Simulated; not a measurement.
NaYbSe2:

```
CELL_PARAMETERS angstrom
2.02840 1.17110 6.92400
-2.02840 1.17110 6.92400
0.00000 -2.34219 6.92400
ATOMIC_POSITIONS crystal
Yb 0.50000 0.50000 0.50000
Se 0.75762 0.75762 0.75762
Se 0.24238 0.24238 0.24238
Na 0.00000 0.00000 0.00000
```

| Property | Result |
| --- | --- |
| Program | unnamed code |
| Task | relaxation of cell and atoms |
| Functional | PBEsol |
| Dispersion | D3(BJ) |
| Potentials or basis | built-in PAW |
| Cutoff | 420 eV (not typed: the program's choice for these potentials) |
| k mesh | 8 × 8 × 8 |
| Occupations | fermi-dirac, width 0.05 eV |
| Spin | collinear spin, ferromagnetic start |
| Starting moments | [1.0, 0.0, 0.0, 0.0] μB |

At the start: volume 24.67 Å³/atom.

How do energy, volume and symmetry change on relaxing?

It ends after 6 steps and the volume is 23.05 Å³/atom (-6.6 %); space group R-3m (No. 166, to 0.05 Å); moment 0.54 μB per cell.

Step by step:
```
step  energy change (eV)  largest force (eV/Å)  volume (Å³)
   1              0.0000                0.0494        98.69
   2             -0.0483                0.2333        92.35
   3             -0.0544                0.1214        91.87
   4             -0.0571                0.0039        92.28
   5             -0.0572                0.0023        92.20
   6             -0.0566                0.0022        92.20
```

Final structure:
```
CELL_PARAMETERS angstrom
1.99274 1.15051 6.70223
-1.99274 1.15051 6.70223
0.00000 -2.30102 6.70223
ATOMIC_POSITIONS crystal
Yb 0.50000 0.50000 0.50000
Se 0.75507 0.75507 0.75507
Se 0.24493 0.24493 0.24493
Na 0.00000 0.00000 0.00000
```

Caveat: the plane-wave basis is chosen anew once the cell has moved, so the energies of steps on either side of that aren't comparable; without U or exact exchange the f levels are misplaced, which can close gaps and shift moments and volumes; the PAW data sets come from PBE, with cores solved anew for the run's functional, which leaves a small shift of forces and pressure.

The PBEsol+D3(BJ) cell relaxation behind this (4 atoms in its input) needed 1.8 min on 2 threads of Intel Xeon Platinum 8175M (Skylake/Cascade Lake), with a peak memory of 0.73 GiB. The command was `dft run input.yaml --threads 2 --pin off --max-ram 5632MiB --backend cpu --events-out ev --progress --plain --runs-dir out`. The host was shared, and the program was a development build.
